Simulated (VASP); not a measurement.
The system is HfCo.

```xyz
4
Lattice="1.5830 -4.6988 0.0000 1.5830 4.6988 0.0000 0.0000 0.0000 4.1800" Properties=species:S:1:pos:R:3 pbc="T T T"
Hf    1.5830    3.3783    1.0450
Hf    1.5830   -3.3783    3.1350
Co    1.5830    0.7972    1.0450
Co    1.5830   -0.7972    3.1350
```

The cell comes from a database or a generator and needn't be the stable form of this composition.

Base run:

- Program: VASP 6.6.1
- Functional: LDA
- Potentials or basis: VASP PAW LDA potentials, release 64 (Hf_pv, Co)
- Cutoff: 520 eV
- k mesh: 7 × 7 × 5
- Occupations: fermi-dirac, width 0.05 eV
- Spin: collinear spin, antiferromagnetic start
- Starting moments: [0.0, 0.0, 2.0, -2.0] μB
- Hubbard terms: Co d U = 5 eV, Hf d U = 5 eV

Its results: band gap on the k mesh none (metal or under the smearing width); pressure 7.0 GPa; net moment 0.00 μB per cell; site moments Hf +0.06, -0.06; Co +1.21, -1.21 μB; largest force 0.081 eV/Å.

**Question.** The run is repeated on the same cell with these changes: hubbard terms from Co d U = 5 eV, Hf d U = 5 eV to Co d U = 6 eV, Hf d U = 6 eV. What comes out?

**Answer.** Band gap on the k mesh none (metal or under the smearing width); pressure 13.0 GPa; net moment 0.00 μB per cell; site moments Hf +0.06, -0.06; Co +1.42, -1.42 μB; largest force 0.124 eV/Å.

Caveats: the U is typed as a test and isn't derived for this compound.

Timing: of two timed runs behind this (LDA+U single point; inputs of 4 atoms), the shorter needed 3.9 min of wall time and the longer 4.3 min, on one MPI rank of AMD EPYC 9R45 (Zen 5). Launch command: `mpirun -np 1 vasp_std > vasp.out`. The hosts were shared with other jobs, which can slow a run.
